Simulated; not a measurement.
**InHgTe2 under changes of volume**

One of the cells (39.995 Å³/atom); the others are scaled copies at fixed shape and fractional positions:

```xyz
4
Lattice="2.4523 1.4158 7.6794 -2.4523 1.4158 7.6794 0.0000 -2.8317 7.6794" Properties=species:S:1:pos:R:3 pbc="T T T"
Hg    0.0000    0.0000    0.1035
Te    0.0000    0.0000    8.5680
Te    0.0000    0.0000   20.1339
In    0.0000    0.0000   11.5115
```

The cell comes from a database or a generator and needn't be the stable form of this composition.

* Program: an electronic-structure code
* Functional: PBE
* Potentials or basis: built-in PAW
* Cutoff: 420 eV (not typed: the program's choice for these potentials)
* k mesh: 7 × 7 × 7
* Occupations: fermi-dirac, width 0.05 eV
* Spin: no spin polarisation

| volume (Å³/atom) | energy over the lowest point (meV/atom) | pressure (GPa) | largest force (eV/Å) |
| --- | --- | --- | --- |
| 37.595 | 13.88 | 2.0 | 0.090 |
| 38.395 | 5.83 | 1.3 | 0.069 |
| 39.195 | 1.33 | 0.6 | 0.056 |
| 39.995 | 0.00 | 0.0 | 0.054 |
| 40.795 | 1.49 | -0.6 | 0.051 |
| 41.595 | ? | ? | ? |
| 42.395 | 11.69 | -1.4 | 0.046 |

Question: What does the run at 41.595 Å³/atom give?

Answer: Energy over the lowest point 5.47 meV/atom; pressure -1.0 GPa; largest force 0.049 eV/Å.

Worked out: A Birch-Murnaghan fit of order 3 (a polynomial in V^(-2/3)) to the other rows has its minimum at 39.96 Å³/atom with B0 = V·E''(V) = 28 GPa and B' = 4.9 at fixed shape and positions, which overstates the stiffness. It gives 5.48 meV/atom at 41.595 Å³/atom, against the run's 5.47, and -dE/dV = -1.0 GPa, against -1.0.

Energies are extrapolated to zero smearing.

Timing: 7 timed runs behind this (PBE single point; inputs of 4 atoms) took 11 to 17 s of wall time each (median 12 s), on 2 threads of Arm Neoverse V1. Launch command: `dft run input.yaml --threads 2 --pin off --max-ram 5120MiB --backend cpu --events-out ev --progress --plain --runs-dir out`. The hosts were shared, and the program was a development build.
